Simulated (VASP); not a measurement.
Wanted: the native input for a VASP 6.6.1 run.

```yaml
Task: band structure
Functional: PBE
Potentials_or_basis: VASP PAW PBE potentials, release 64 (Sn_d, S_h)
Cutoff: 900 eV
k_mesh: 8 × 8 × 5
Occupations: fermi-dirac, width 0.05 eV
Spin: no spin polarisation
Further_INCAR_settings: ALGO = Fast; EDIFF = 1e-07
```

Crystal: SnS2 (Berndtite-2T).

```
CELL_PARAMETERS angstrom
3.63900 0.00000 0.00000
-1.81950 3.15147 0.00000
0.00000 0.00000 5.86800
ATOMIC_POSITIONS crystal
Sn 0.00000 0.00000 0.00000
S 0.66667 0.33333 0.75000
S 0.33333 0.66667 0.25000
```

One way to write it, as run:

POSCAR

```
SnS2
1.0
    3.6390000000      0.0000000000      0.0000000000
   -1.8195000000      3.1514664444      0.0000000000
    0.0000000000      0.0000000000      5.8680000000
Sn S
1 2
Direct
    0.0000000000      0.0000000000      0.0000000000
    0.6666666667      0.3333333333      0.7500000000
    0.3333333333      0.6666666667      0.2500000000
```

INCAR.step1

```
SYSTEM = SnS2
  ALGO = Fast
  EDIFF = 1E-7
  ENCUT = 900
  GGA = PE
  ISIF = 2
  ISMEAR = -1
  LASPH = .True.
  LCHARG = .True.
  LREAL = .False.
  LWAVE = .False.
  NELM = 60
  PREC = Accurate
  SIGMA = 0.05
```

KPOINTS.step1

```
k-points
0
Gamma
  8 8 5
  0 0 0
```

INCAR.step2

```
SYSTEM = SnS2
  ALGO = Fast
  EDIFF = 1E-7
  ENCUT = 900
  GGA = PE
  ICHARG = 11
  ISIF = 2
  ISMEAR = 0
  LASPH = .True.
  LCHARG = .False.
  LREAL = .False.
  LWAVE = .False.
  NELM = 60
  PREC = Accurate
  SIGMA = 0.05
```

KPOINTS.step2

```
path GMKGALHA,LM,KH
15
line-mode
reciprocal
 0.0000000000  0.0000000000  0.0000000000  G
 0.5000000000  0.0000000000  0.0000000000  M

 0.5000000000  0.0000000000  0.0000000000  M
 0.3333333333  0.3333333333  0.0000000000  K

 0.3333333333  0.3333333333  0.0000000000  K
 0.0000000000  0.0000000000  0.0000000000  G

 0.0000000000  0.0000000000  0.0000000000  G
 0.0000000000  0.0000000000  0.5000000000  A

 0.0000000000  0.0000000000  0.5000000000  A
 0.5000000000  0.0000000000  0.5000000000  L

 0.5000000000  0.0000000000  0.5000000000  L
 0.3333333333  0.3333333333  0.5000000000  H

 0.3333333333  0.3333333333  0.5000000000  H
 0.0000000000  0.0000000000  0.5000000000  A

 0.5000000000  0.0000000000  0.5000000000  L
 0.5000000000  0.0000000000  0.0000000000  M

 0.3333333333  0.3333333333  0.0000000000  K
 0.3333333333  0.3333333333  0.5000000000  H
```

Potentials or basis: VASP PAW PBE potentials, release 64 (Sn_d, S_h).

Launch:

```sh
$ cat potpaw_PBE.64/Sn_d/POTCAR potpaw_PBE.64/S_h/POTCAR > POTCAR
$ cp INCAR.step1 INCAR
$ cp KPOINTS.step1 KPOINTS
$ mpirun -np 1 vasp_std > vasp.out
$ cp INCAR.step2 INCAR
$ cp KPOINTS.step2 KPOINTS
$ mpirun -np 1 vasp_std > vasp.out
```

It gave:

The band gap on the k mesh is 1.47 eV, indirect (least direct gap 1.95 eV). The band gap along the path is 1.43 eV, indirect (least direct gap 1.95 eV).

Caveat: the log is that of the step along the path at fixed density, whose energy, stress, charges and moments have no meaning; spin-orbit coupling is left out, which moves the levels of the heavy elements.

Run time: 5 min on 1 thread of Intel(R) Xeon(R) Platinum 8375C CPU @ 2.90GHz (Ice Lake) (shared host), peak memory 0.49 GiB.
